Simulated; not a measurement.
Relaxation of SiOs

All numbers below come from DFT PBE, scalar-relativistic, plane waves, PAW. Run with 420 eV cutoff, 14×14×14 k-mesh, Gaussian smearing of 0.10 eV, no spin polarisation.

What was changed: relaxed at 40 GPa.

Spin–orbit coupling is left out, which can shift energies with elements as heavy as these.

Other phases may be more stable at this pressure.

Command:

```bash
dft run input.yaml --threads 1 --pin off --max-ram 1331MiB --backend cpu --events-out ev --progress --plain --runs-dir out
```

Input:

```yaml
crystal:
  lattice:
    - [2.8506384015, 0.0, 0.0]
    - [0.0, 2.8506384015, 0.0]
    - [0.0, 0.0, 2.8506384015]
  atoms:
    - { symbol: Si, position: [0.5, 0.5, 0.5] }
    - { symbol: Os, position: [0.0, 0.0, 0.0] }
basis:
  ecutwfc: 420
kpoints:
  mp_grid: { grid: [14, 14, 14] }
hamiltonian:
  xc: pbe
scf:
  occupations: { method: gaussian, width: 0.1 }
output:
  forces: true
  stress: true
  eigenvalues: true
relax:
  adjacent_minimum: "off"
  f_tol: 0.008
  max_steps: 50
  cell: { stress_tol: 0.08, p_target: 40.0 }
```

F is the free energy. Steps run on the plane waves of an earlier cell, but the last one, and at times one on the way, on a freshly chosen basis, so a repeated geometry can differ a little in energy. The relaxation lowers the enthalpy F + PV at the target pressure, so F itself can rise.

Steps:

```json
{"step": "1", "F − F(1) (eV)": "0.0000", "largest force component (eV/Å)": "0.000", "V (Å³/atom)": "11.582", "P (GPa)": "41.45"}
{"step": "2", "F − F(1) (eV)": "-0.0274", "largest force component (eV/Å)": "0.000", "V (Å³/atom)": "11.637", "P (GPa)": "39.27"}
{"step": "3", "F − F(1) (eV)": "-0.0184", "largest force component (eV/Å)": "0.000", "V (Å³/atom)": "11.619", "P (GPa)": "40.00"}
{"step": "4", "F − F(1) (eV)": "-0.0184", "largest force component (eV/Å)": "0.000", "V (Å³/atom)": "11.619", "P (GPa)": "40.00"}
```

Relaxed structure:

```
CELL_PARAMETERS angstrom
2.85360 0.00000 0.00000
0.00000 2.85360 0.00000
0.00000 0.00000 2.85360
ATOMIC_POSITIONS crystal
Si 0.50000 0.50000 0.50000
Os 0.00000 0.00000 0.00000
```

The structure is cubic, space group Pm-3m (No. 221). The conventional cell has a = 2.854 Å, b = 2.854 Å, c = 2.854 Å, α = 90.00°, β = 90.00°, γ = 90.00°. Si (site symmetry m-3m) is surrounded by 8 Os at 2.47 Å. Os (site symmetry m-3m) is surrounded by 8 Si at 2.47 Å.

The run converged. The run took about 5 core-seconds.